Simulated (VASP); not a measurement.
The system is SiF4.

```
CELL_PARAMETERS angstrom
-2.70500 2.70500 2.70500
2.70500 -2.70500 2.70500
5.41000 5.41000 0.00000
ATOMIC_POSITIONS crystal
Si 0.92409 0.00073 0.97638
Si 0.42409 0.50073 0.47638
F 0.19098 0.17182 0.17791
F 0.69098 0.67182 0.67791
F 0.67498 0.99982 0.00591
F 0.17498 0.49982 0.50591
F 0.69098 0.67182 0.33391
F 0.19098 0.17182 0.83391
F 0.01898 0.65582 0.00591
F 0.51898 0.15582 0.50591
```

The cell isn't the ideal one: atoms moved 0.5 Å in one direction.

Base run:

* Program: VASP 6.6.1
* Functional: AM05
* Potentials or basis: VASP PAW PBE potentials, release 64 (Si, F)
* Cutoff: 520 eV
* k mesh: 5 × 5 × 3
* Occupations: fermi-dirac, width 0.05 eV
* Spin: no spin polarisation

Its results: band gap on the k mesh 4.63 eV; pressure 19.6 GPa; largest force 47.864 eV/Å.

Q: The run is repeated on the same cell with these changes: functional from AM05 to revPBE. What comes out?

A: Band gap on the k mesh 4.73 eV; pressure 22.3 GPa; largest force 48.038 eV/Å.

revPBE binds less tightly than AM05, so the same cell stands under more pressure.

Caveats: the PAW data sets were made with another functional, which shifts forces and pressure a little.

Wall-clock times with 10 atoms in the input: AM05 band structure, 6 min; revPBE band structure, 6.2 min. They ran on one MPI rank of Intel Xeon Platinum 8488C (Sapphire Rapids). Launch command: `mpirun -np 1 vasp_std > vasp.out`. Each time covers all that its run computed. The hosts were shared with other jobs, which can slow a run.
